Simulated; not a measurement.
Pressure against volume: V

Space group Im-3m (No. 229). a = 2.982 Å, b = 2.982 Å, c = 2.982 Å, α = 90.00°, β = 90.00°, γ = 90.00°
```
atom  site  symmetry       x       y       z
   V    2a      m-3m  0.0000  0.0000  0.0000
```

The runs use the primitive cell with vectors (-1.491, 1.491, 1.491), (1.491, -1.491, 1.491), (1.491, 1.491, -1.491) Å, to which the k mesh refers.

The cell is the one relaxed in the Materials Project (mp-146), not relaxed further here; entries there can be hypothetical.

Spin polarisation is left out, and whether a magnetic state lies lower isn't shown here.

Levels of theory: DFT, r2SCAN, all-electron LAPW, scalar-relativistic; DFT, r2SCAN, PAW with the program's default frozen-core files, scalar-relativistic.

For LAPW: a Γ-centred 15×15×15 k mesh, Fermi–Dirac smearing of 0.03 eV, basis error target 0.25 meV/atom, no spin polarisation. PAW takes a cutoff of 500 eV at this cell (files made with PBE, cores remade for this functional). The runs share mesh, smearing and spin set-up. Plane-wave (PAW) pressures include the program's estimate of the Pulay term.

The cell above is scaled evenly, with fractional coordinates and shape held.

```csv
V/V(cell),V (Å³/atom),"P, LAPW (GPa)","P, PAW (GPa)","free energy over the lowest listed, PAW (meV/atom)"
0.9405,12.475,12.80,12.88,29.0
0.9700,12.866,5.70,5.75,6.5
1.0000,13.264,-0.41,-0.38,0.0
1.0300,13.662,?,?,?
1.0600,14.060,-10.29,-10.27,27.5
```

Task: Fill in the row V/V(cell) = 1.0300.

Result: P, LAPW (GPa) = -5.68, P, PAW (GPa) = -5.65, free energy over the lowest listed, PAW (meV/atom) = 7.6.

Task: What do Birch–Murnaghan fits to the pressures give?

Result: LAPW: V0 = 13.23 Å³/atom, B0 = 192 GPa, B0′ = 4.0; PAW: V0 = 13.24 Å³/atom, B0 = 192 GPa, B0′ = 4.1.

PAW's V0 lies 0.02 % from the all-electron value and its B0 0.2 %. Symmetry fixes shape and coordinates here, so this is the relaxed modulus.

Cost: 10 timed runs behind this needed 3.9 to 15 s of wall time each (median 9.8 s), on one thread (processor not recorded). Launch command: `dft run input.yaml --threads 1 --pin off --max-ram 2048MiB --backend cpu --events-out ev --progress --plain --runs-dir out`. The program was a development build.
